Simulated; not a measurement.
## TaS2: single point with PBE

The system is TaS2.

```
Ta S
1.0
     1.66881    0.96349    6.32841
    -1.66881    0.96349    6.32841
     0.00000   -1.92698    6.32841
Ta S
1 2
Direct
  0.16675 0.16675 0.16675
  0.41845 0.41845 0.41845
  0.58181 0.58181 0.58181
```

Measurements of this composition are mostly on another form, of space group No. 194.

| Item | Value |
| --- | --- |
| Program | unnamed code |
| Task | single point |
| Functional | PBE |
| Potentials or basis | built-in PAW |
| Cutoff | 420 eV (not typed: the program's choice for these potentials) |
| k mesh | 9 × 9 × 9 |
| Occupations | gaussian, width 0.027 eV |
| Spin | no spin polarisation |

The pressure is 1.4 GPa. The largest force is 0.194 eV/Å and the band gap on the k mesh is none (metal or under the smearing width).

Forces in eV/Å, atoms in the order of the input:
```
Ta   0.000  0.000  0.001
S    0.000  0.000 -0.194
S    0.000  0.000  0.193
```

Stress tensor (GPa, compression positive):
```
0.74 0.00 0.00
0.00 0.74 0.00
0.00 0.00 2.59
```

Levels at points of the mesh, in eV from the Fermi level:
```csv
k point,band 10,band 11,band 12,band 13,band 14,band 15
"(0.00, 0.00, 0.00)",-1.33,-1.33,-0.47,0.80,3.25,3.25
```

It took 5.3 s on 2 threads of Intel(R) Xeon(R) Processor @ 2.70GHz (shared host), peak memory 0.42 GiB.

The run has no spin-orbit coupling, so splittings on Ta are missing.
